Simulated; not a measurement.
**CuHgSeBr — ⁶⁵Cu nuclear quadrupole resonance**

Cell: a Materials Project structure (computed, not necessarily an observed phase).

```cif
data_CuHgSeBr
_symmetry_space_group_name_H-M 'Pmma'
_symmetry_Int_Tables_number 51
_cell_length_a 10.3074
_cell_length_b 4.3280
_cell_length_c 9.8233
_cell_angle_alpha 90.000
_cell_angle_beta 90.000
_cell_angle_gamma 90.000
loop_
_atom_site_label
_atom_site_type_symbol
_atom_site_symmetry_multiplicity
_atom_site_Wyckoff_symbol
_atom_site_fract_x
_atom_site_fract_y
_atom_site_fract_z
Cu Cu 4 i 0.0990 0.0000 0.2176
Hg5 Hg 2 f 0.2500 0.5000 0.7901
Hg6 Hg 2 d 0.5000 0.5000 0.5000
Se Se 4 j 0.4977 0.5000 0.7594
Br13 Br 2 e 0.7500 0.0000 0.9777
Br15 Br 2 e 0.7500 0.0000 0.5670
```

One atom of each set is listed.

Computed with an electronic-structure code: DFT, PBE, plane waves and PAW, scalar-relativistic, 420 eV cutoff, Γ-centred 3×7×3 k-points, Fermi–Dirac smearing 0.02 eV.

⁶⁵Cu: I = 3/2, Q = -204.0 mb (year-2017 value). Static lattice, zero field.

Q: At which frequencies do the ⁶⁵Cu NQR lines lie?

A: For I = 3/2 there is one line, ν = (|C_Q|/2)(1 + η²/3)^½.

```tsv
site	atoms	V_zz (10²¹ V/m²)	C_Q (MHz)	η	line frequencies (MHz)
Cu	4	1.62	-8.00	0.56	4.21
```

Q: And for 63Cu (I = 3/2, Q = -220.0 mb) on Cu?

A: C_Q scales with Q to -8.63 MHz, with lines at 4.54 MHz.

With a gap of 0.5 eV on this mesh, the gradients can still move by some per cent as the k-mesh gets denser.

The run behind this (16 atoms in its input) needed 1.7 min of wall time on one thread of Arm Neoverse V2. Launch command: `dft run input.yaml --threads 1 --pin off --max-ram 3072MiB --backend cpu --events-out ev --progress --plain --runs-dir out`. The host was shared, and the program was a development build.
